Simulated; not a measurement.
# Response of TlI to small distortions

```xyz
2
Lattice="4.1980 0.0000 0.0000 0.0000 4.1980 0.0000 0.0000 0.0000 4.1980" Properties=species:S:1:pos:R:3 pbc="T T T"
Tl    0.0000    0.0000    0.0000
I     2.0990    2.0990    2.0990
```

Atoms are numbered in the order listed.

Conventional cell: a = 4.198 Å, b = 4.198 Å, c = 4.198 Å, α = 90.00°, β = 90.00°, γ = 90.00°. Tl (atom 1) is surrounded by 8 I at 3.64 Å. I (atom 2) is surrounded by 8 Tl at 3.64 Å.

The cell is COD entry 9008795, as deposited and not checked against the literature; nothing was relaxed.

No spin–orbit coupling, which matters for the heavy atoms here.

The calculation used DFT, LDA, all-electron PAW with datasets made for the crystal, scalar-relativistic.

The runs use a Γ-centred 6×6×6 k mesh, Fermi–Dirac smearing of 0.03 eV, cutoff 240 eV (chosen by the program for this cell), no spin polarisation.

The unchanged cell is at -2.13 GPa.

x, y and z are the Cartesian axes of the cell as listed; fractional coordinates follow a strain, and an engineering shear is twice the off-diagonal strain component.

Vzz stands for the principal value of largest size of the field-gradient tensor, whatever its axis.

No spin–orbit coupling: at heavy atoms the gradients can be off by tens of per cent for that reason.

(1) With this change (equal xy, yz and zx engineering shear strains of -2 %), what becomes of the energy and stress and field gradients and gap?

(2) With this change (equal xy, yz and zx engineering shear strains of -1 %), what becomes of the energy and stress and field gradients and gap?

(3) With this change (equal xy, yz and zx engineering shear strains of +1 %), what becomes of the energy and stress and field gradients and gap?

(4) With this change (equal xy, yz and zx engineering shear strains of +2 %), what becomes of the energy and stress and field gradients and gap?

## Answers

(1) Energy change under 1 meV/atom; stress change (xx, yy, zz, yz, xz, xy) 0.04, 0.04, 0.04, 0.12, 0.12, 0.12 GPa, compression positive; Vzz in 10²¹ V/m²: Tl1 0 → -3.24 (η = 0.00), I2 0 → 1.34 (η = 0.00); gap on the k mesh 1.47 → 1.37 eV.

(2) Energy change under 1 meV/atom; stress change (xx, yy, zz, yz, xz, xy) 0.01, 0.01, 0.01, 0.05, 0.05, 0.05 GPa, compression positive; Vzz in 10²¹ V/m²: Tl1 0 → -1.56 (η = 0.00), I2 0 → 0.69 (η = 0.00); gap on the k mesh 1.47 → 1.42 eV.

(3) Energy change under 1 meV/atom; stress change (xx, yy, zz, yz, xz, xy) 0.01, 0.01, 0.01, -0.04, -0.04, -0.04 GPa, compression positive; Vzz in 10²¹ V/m²: Tl1 0 → 1.44 (η = 0.00), I2 0 → -0.72 (η = 0.00); gap on the k mesh 1.47 → 1.42 eV.

(4) Energy change under 1 meV/atom; stress change (xx, yy, zz, yz, xz, xy) 0.03, 0.03, 0.03, -0.07, -0.07, -0.07 GPa, compression positive; Vzz in 10²¹ V/m²: Tl1 0 → 2.76 (η = 0.00), I2 0 → -1.45 (η = 0.00); gap on the k mesh 1.47 → 1.38 eV.

Run times: 5 timed runs behind this (inputs of 2 atoms) needed 5.1 to 10 s of wall time each (median 5.4 s), on one thread of Arm Neoverse V2. Launch command: `dft run input.yaml --threads 1 --pin off --max-ram 3072MiB --backend cpu --events-out ev --progress --plain --runs-dir out`. The hosts were shared, and the program was a development build.
